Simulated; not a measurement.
**ZrVF6, relaxed**

Wanted: the geometry at rest of ZrVF6 (a database structure at a slightly changed volume), relaxing the atoms in a fixed cell, and its electronic structure there.

Method: DFT, PBE, no spin polarisation, plane waves, PAW.

## (1) Geometry

The structure is cubic, space group Fm-3m (No. 225). The conventional cell has a = 8.141 Å, b = 8.141 Å, c = 8.141 Å, α = 90.00°, β = 90.00°, γ = 90.00°. Around F (site symmetry 4mm) lie 1 Zr at 2.00 Å and 1 V at 2.07 Å. Zr (site symmetry m-3m) has 6 F at 2.00 Å as nearest neighbours. V (site symmetry m-3m) has 6 F at 2.07 Å as nearest neighbours.

Coordinates:

```
F Zr V
1.0
     0.00000    4.07057    4.07057
     4.07057    0.00000    4.07057
     4.07057    4.07057    0.00000
F Zr V
6 1 1
Direct
  0.24575 0.75425 0.24575
  0.24575 0.75425 0.75425
  0.75425 0.24575 0.75425
  0.75425 0.24575 0.24575
  0.24575 0.24575 0.75425
  0.75425 0.75425 0.24575
  0.00000 0.00000 0.00000
  0.50000 0.50000 0.50000
```

The first density is read from a saved solution for the starting cell.

## (2) The relaxation

input.yaml

```yaml
crystal:
  lattice:
    - [0.0, 4.070574, 4.070574]
    - [4.070574, 0.0, 4.070574]
    - [4.070574, 4.070574, 0.0]
  atoms:
    - { symbol: F, position: [0.24575, 0.75425, 0.24575] }
    - { symbol: F, position: [0.24575, 0.75425, 0.75425] }
    - { symbol: F, position: [0.75425, 0.24575, 0.75425] }
    - { symbol: F, position: [0.75425, 0.24575, 0.24575] }
    - { symbol: F, position: [0.24575, 0.24575, 0.75425] }
    - { symbol: F, position: [0.75425, 0.75425, 0.24575] }
    - { symbol: Zr, position: [0.0, 0.0, 0.0] }
    - { symbol: V, position: [0.5, 0.5, 0.5] }
  symmetry: { tolerance: 0.0003 }
kpoints:
  mp_grid: { grid: [7, 7, 7], shift: [0, 0, 0] }
magnetization:
  spin_polarized: false
scf:
  occupations: { method: fermi_dirac }
  lower_state_search: "off"
hamiltonian:
  pseudopotentials: { kind: paw }
  xc: pbe
basis:
  ecutwfc: 420
  fft_grid_basis: typed
relax:
  max_steps: 60
  f_tol: 0.03
output:
  forces: true
  stress: true
  eigenvalues: true
  bader: true
  populations: true
  elf: true
  write_potential: true
  volumetric_format: npy
  dos:
    e_range: [-12, 8]
    de: 0.05
    projected: { site_lists: { F: [F], V: [V], Zr: [Zr] } }
checkpoint:
  read: saved_state
```

On the command line:

```bash
> dft run input.yaml --threads 2 --pin off --max-ram 2560MiB --backend cpu --events-out ev --progress --plain --runs-dir out
```

Output, shortened:

```text
Warning: output.stress: scf.convergence.dr2_threshold = 1e-7 eV (the SCF's general default) is looser than the 8e-10 eV advised for a printed stress (1e-10 eV for each atom of the cell: 8). What an SCF threshold leaves in a stress goes as its square root, and in the free energy as the [...]
Warning: checkpoint.read: basis.xc_grid differs: saved 1, current 2 (points along each axis for each point of the dense box; where the key is left out runs that use forces, runs that use the stress, dielectric runs by a finite field, finite-displacement phonons, runs of [...]
Warning: RAYON_NUM_THREADS=2 ignored (pool sized by the plan → 2); use --threads N
[...]
Pseudopotentials: kind: paw
Pseudopotential: F, paw, valence charge 7, recommended cutoff 420 eV (normal), F.paw
Pseudopotential: Zr, paw, valence charge 12, recommended cutoff 420 eV (normal), Zr.paw
Pseudopotential: V, paw, valence charge 13, recommended cutoff 420 eV (normal), V.paw
Functional definition: PBE
[...]
Crystal: 8 atoms, lattice volume = 134.895 Å³
Basis set: ecut = 420 eV, 2685 PW (Γ), exchange–correlation on 80×80×80 points (8 copies of the dense FFT grid, shifted against one another)
Bands: 42, of which v1, the nominal top of the filled ones, is band 34 counted from 1 (33 counted from 0)
Symmetry: 48 space group operations
Space group: Fm-3m (ITA 225), of the structure as read, at distance tolerance 1.5e-3 Å
k-points: 20 of 343
[...]
SCF iter   1: F=—  HF=-11954.573245 eV  |F-HF|=—  |Δ(HF+E_count)|=         —  Δρ=1.05e-3  dr2=1.32e-3  ethr=1.80e-6  ⟨swp⟩=3.0  Hψ=4820  notcnv=0
[...]
relax step   1: F+E_penalty+E_count = -11954.57535177 eV  Δ(F+E_penalty+E_count) = +0.000e0 eV  max|allowed force component| = 1.182e0 eV/Å  Δτ_max = 0.0000 Å  (7 SCF iters, accepted)
[...]
relax step   2: F+E_penalty+E_count = -11954.73638223 eV  Δ(F+E_penalty+E_count) = -1.610e-1 eV  max|allowed force component| = 4.984e-1 eV/Å  Δτ_max = 0.0323 Å  (6 SCF iters, dr2 threshold 8.73e-5 eV, accepted)
[...]
SCF iter   2: F=—  HF=-11954.776134 eV  |F-HF|=—  |Δ(HF+E_count)|=   4.47e-3  Δρ=3.07e-3  dr2=2.14e-2  ethr=1.45e-4  ⟨swp⟩=2.0  Hψ=1022  notcnv=0
```

## (3) More of the same log

Output, continued, shortened:

```text
SCF iter   3: F=—  HF=-11954.775574 eV  |F-HF|=—  |Δ(HF+E_count)|=   5.61e-4  Δρ=2.16e-3  dr2=7.35e-3  ethr=3.19e-5  ⟨swp⟩=2.0  Hψ=1183  notcnv=0
[...]
relax step   3: F+E_penalty+E_count = -11954.77480298 eV  Δ(F+E_penalty+E_count) = -3.842e-2 eV  max|allowed force component| = 5.141e-2 eV/Å  Δτ_max = 0.0236 Å  (6 SCF iters, dr2 threshold 1.55e-5 eV, accepted)
[...]
relax step   4: F+E_penalty+E_count = -11954.77523439 eV  Δ(F+E_penalty+E_count) = -4.314e-4 eV  max|allowed force component| = 1.961e-3 eV/Å  Δτ_max = 0.0027 Å  (6 SCF iters, accepted)
SCF converged after 6 iterations
Free energy (F): -11954.775234 eV
[...]
E sigma→0 (E₀):  -11954.620150 eV
Entropy (-TS):   -0.310168 eV (-38.771 meV/atom)
Fermi energy:    6.044986 eV
[...]
--- Forces (eV/Å), atoms counted from 1 ---
  atom   1  F      0.00000000     0.00196125     0.00000000
[...]
    - { symbol: F, position: [0.7470546594334098, 0.7470546594334098, 0.25294534056659046] }
    - { symbol: Zr, position: [2.7966873495231336e-19, 7.058306167844116e-19, -2.5303361733780773e-19] }
    - { symbol: V, position: [0.5000000000000001, 0.5000000000000001, 0.5000000000000001] }
--- Löwdin populations: 8 sites ---
  site symbol       q [e]
     0      F      7.4615
     1      F      7.4615
     2      F      7.4615
     3      F      7.4615
     4      F      7.4615
     5      F      7.4615
     6     Zr     10.3309
     7      V     11.7236
  spilling = 0.002636 (of n_electrons = 67.000000)
--- Bader charges: 8 sites ---
  site symbol  charge [e]  shift [e]
     0      F     -0.7377     0.0000
     1      F     -0.7377     0.0000
     2      F     -0.7377     0.0000
     3      F     -0.7377     0.0000
     4      F     -0.7377     0.0000
     5      F     -0.7377     0.0000
     6     Zr      2.6255     0.0011
     7      V      1.8006     0.0008
  estimated error of the sums over rays = 3.1e-4 e
```

Wall time 45 s (2 threads of AMD EPYC 7R43 (Zen 3), shared host); peak memory 0.57 GiB.

The steps of the relaxation:

```csv
step,energy from step 1 (eV/cell),largest force component (eV/Å)
1,0.0000,1.1816
2,-0.1610,0.4985
3,-0.1995,0.0514
4,-0.1999,0.0020
```

Step 1 is the start.

The largest move, 0.06 Å, is shared by several atoms, F2 among them.

## (4) Density of states

Counts of states in windows (eV from the Fermi level; tetrahedra), total and projected:

```csv
from,to,total,F p,V d,Zr d
-0.5,0.0,2.45,0.07,1.94,0.42
0.0,0.5,3.55,0.23,3.17,0.12
0.5,1.0,0.00,0.00,0.00,0.00
1.0,1.5,7.10,0.92,1.32,4.58
1.5,2.0,2.96,0.26,2.28,0.16
```

## (5) Charges

By element, from the tables in the log (a charge is positive for electrons lost): Löwdin charges also hold the electrons that the projection spills.

```csv
element,atoms,Bader charge (e),Bader volume (Å³),Löwdin charge (e)
F,6,-0.74,16.5,-0.46
Zr,1,+2.63,11.2,+1.67
V,1,+1.80,9.5,+1.28
```

Löwdin charges rest on a small set of atomic orbitals that misses 0.3 % of the electrons, so they need not add up to the cell's charge and can differ from Bader's even in sign.

## (6) Fields in real space

Maps in the plane spanned by b and c at height 0.253 along a (axes of the input's cell), one cell: b runs left to right (17 points from zero), c bottom to top (17 points), 60° apart. These are the smooth PAW fields, not the true ones near the nuclei.

Valence density. Ten steps from '0' (0.00 e/Å³) to '9' (13.30 e/Å³), finer at the low end (step k begins (100^(k/10) - 1)/99 of the way up):
```
11221000011221111
12454210013453211
12578631013687421
12489952113699731
11269973112489852
10135764211246642
00012332111123331
00000111111111111
00000000011211000
00000000012432100
00000000013675310
00000000013799620
00000000002599841
00000000001368752
00000000000124542
10000000000012221
11000000000111111
```

ELF. Ten even steps from '0' (0.00) to '9' (0.82):
```
02675200036751011
03899720048997201
03999971038999820
02995895017976971
01798797102997995
10289998100399997
20037886101027886
10002442000001343
00000000001110000
00000000026875100
00000000048999720
00000000048978972
10000000027985995
20000000003899997
10000000000279986
00000000000012332
00121000012100000
```

Atoms within 0.2 Å of the plane, in fractions of b and c: F at (0.75, 0.25), F at (0.75, 0.75), F at (0.25, 0.75).

At the density minimum on some short contacts:

```csv
contact,length (Å),minimum at (fraction),density (e/Å³),ELF
F1–V8,2.011,0.50,0.448,0.07
```

```
fraction  F1–V8
     0.2   5.84
     0.3   2.08
     0.4  0.785
     0.5  0.448
     0.6  0.803
     0.7   3.09
     0.8   8.38
```

(Smooth valence density in e/Å³ at fractions of each contact.)

## (7) Results

```
                                                 quantity                         value
                                                    moves                             3
                                            energy gained                 25.0 meV/atom
                                             largest move                    0.06 Å (F)
                     space group (0.01 Å), before / after                 Fm-3m / Fm-3m
                          pressure left in the fixed cell                      -1.0 GPa
                                                character                         metal
density of states, mean within 0.25 eV of the Fermi level            11 per eV per cell
                                            Bader charges  F -0.74, Zr +2.63, V +1.80 e
```

What this shows: In the fixed cell the largest move of an atom is 0.06 Å; the energy fell by 25.0 meV per atom. The run held to 48 symmetry operations, so a lower structure without them is not ruled out. The cell is metallic; within 0.25 eV of the Fermi level the density of states averages 11 per eV per cell, mostly V d (86 %). For an open-shell oxide or halide, a metal at this level may be the functional's error. Zr loses most charge (+2.63 e on average) and F gains most (-0.74 e).

Limits of this run: an odd count of electrons without spin polarisation forces a partly filled band; a 3d oxide or halide that comes out metallic without a U or exact exchange, which may be an insulator in nature; no spin polarisation, so a magnetic state may lie lower; the SCF threshold is loose for a stress.
